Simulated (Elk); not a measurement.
**BaS under changes of volume**

One of the cells (32.576 Å³/atom); the others are scaled copies at fixed shape and fractional positions:

```
CELL_PARAMETERS angstrom
0.00000 3.19375 3.19375
3.19375 0.00000 3.19375
3.19375 3.19375 0.00000
ATOMIC_POSITIONS crystal
Ba 0.00000 0.00000 0.00000
S 0.50000 0.50000 0.50000
```

```yaml
Program: Elk 11.2.3 (patched build)
Functional: PBEsol
Potentials_or_basis: APW+lo converged
rgkmax: 10
k_mesh: 7 × 7 × 7
Occupations: fermi-dirac, width 0.05 eV
Spin: no spin polarisation
```

```csv
volume (Å³/atom),energy over the lowest point (meV/atom),gap on the mesh (eV)
30.622,5.90,2.03
31.273,0.85,2.07
31.925,0.00,2.11
32.576,2.91,2.14
33.228,?,?
33.879,18.45,2.20
34.531,30.40,2.22
```

What does the run at 33.228 Å³/atom give?

Energy over the lowest point 9.18 meV/atom; gap on the mesh 2.17 eV.

Worked out: A Birch-Murnaghan fit of order 3 (a polynomial in V^(-2/3)) to the other rows has its minimum at 31.74 Å³/atom with B0 = V·E''(V) = 46 GPa and B' = 4.5. It gives 9.19 meV/atom at 33.228 Å³/atom, against the run's 9.18. A straight line through the other rows of the gap, of slope 1.58 eV per unit of ln V, gives 2.17 eV, against the run's 2.17.

Energies are extrapolated to zero smearing.

Caveats: spin-orbit coupling is left out, which moves the levels of the heavy elements; an odd mesh through Γ misses points on the zone boundary, where band edges often lie.

Cost: 7 timed runs behind this (PBEsol equation of state; inputs of 2 atoms) took 43 to 51 s of wall time each (median 48 s), on 2 threads of Arm Neoverse V1. Launch command: `OMP_NUM_THREADS=2 elk`. The hosts were shared with other jobs, which can slow a run.
